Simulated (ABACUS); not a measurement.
## CaHg under changes of volume

One of the cells (26.465 Å³/atom); the others are scaled copies at fixed shape and fractional positions:

```
Hg Ca
1.0
     3.75465    0.00000    0.00000
     0.00000    3.75465    0.00000
     0.00000    0.00000    3.75465
Hg Ca
1 1
Direct
  0.50000 0.50000 0.50000
  0.00000 0.00000 0.00000
```

The cell comes from a database or a generator and needn't be the stable form of this composition.

```yaml
Program: ABACUS 3.10.1
Functional: PBE
Potentials_or_basis: PseudoDojo NC SR 0.4.1 PBE standard
Cutoff: 925 eV
Density_cutoff: 3701 eV
Basis: plane waves
k_mesh: 7 × 7 × 7
Occupations: fermi-dirac, width 0.05 eV
Spin: no spin polarisation
```

```tsv
volume (Å³/atom)	energy over the lowest point (meV/atom)	pressure (GPa)
24.878	?	?
25.407	18.72	3.3
25.936	9.55	2.3
26.465	3.58	1.3
26.995	0.50	0.5
27.524	0.00	-0.2
28.053	1.81	-0.9
```

Q: What does the run at 24.878 Å³/atom give?

A: Energy over the lowest point 31.50 meV/atom; pressure 4.4 GPa.

Worked out: A Birch-Murnaghan fit of order 3 (a polynomial in V^(-2/3)) to the other rows has its minimum at 27.37 Å³/atom with B0 = V·E''(V) = 37 GPa and B' = 4.7. It gives 31.49 meV/atom at 24.878 Å³/atom, against the run's 31.50, and -dE/dV = 4.5 GPa, against 4.4.

Energies are extrapolated to zero smearing.

Timing: 7 timed runs behind this (PBE equation of state; inputs of 2 atoms) took 4 to 4.2 s of wall time each (median 4.1 s), on 4 MPI ranks of Intel Xeon 6975P-C (Granite Rapids). Launch command: `OMP_NUM_THREADS=1 mpirun -np 4 abacus > log`. The hosts were shared with other jobs.
